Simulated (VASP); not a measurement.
# Ho: equation of state with PBE

Crystal: Ho.

```
Ho
1.0
     0.00000    2.49425    2.49425
     2.49425    0.00000    2.49425
     2.49425    2.49425    0.00000
Ho
1
Direct
  0.00000 0.00000 0.00000
```

This isn't the form of Ho at room conditions, which is hcp.

- Program: VASP 6.6.1
- Task: equation of state
- Functional: PBE
- Potentials or basis: VASP PAW PBE potentials, release 64 (Ho)
- Cutoff: 520 eV
- k mesh: 9 × 9 × 9
- Occupations: fermi-dirac, width 0.05 eV
- Spin: collinear spin, ferromagnetic start
- Starting moments: [4.0] μB

```yaml
Equilibrium_volume: "34.56 Å³/atom (rough: see the caveat)"
Bulk_modulus: 22 GPa (rough)
```

Energy against volume, from the lowest point:
| volume (Å³/atom) | energy (meV/atom) |
| --- | --- |
| 29.173 | 68.54 |
| 29.793 | 50.60 |
| 30.414 | 35.55 |
| 31.035 | 23.19 |
| 31.655 | 13.26 |
| 32.276 | 5.59 |
| 32.897 | 0.00 |

All runs of the series together: 11 min on 1 thread of Intel(R) Xeon(R) Platinum 8488C (Sapphire Rapids) (shared host).

Caveat: the magnetic or orbital state may not be the lowest; the minimum lies near or beyond the end of the volumes run. The state reached can hang on the start; a lower one may exist.
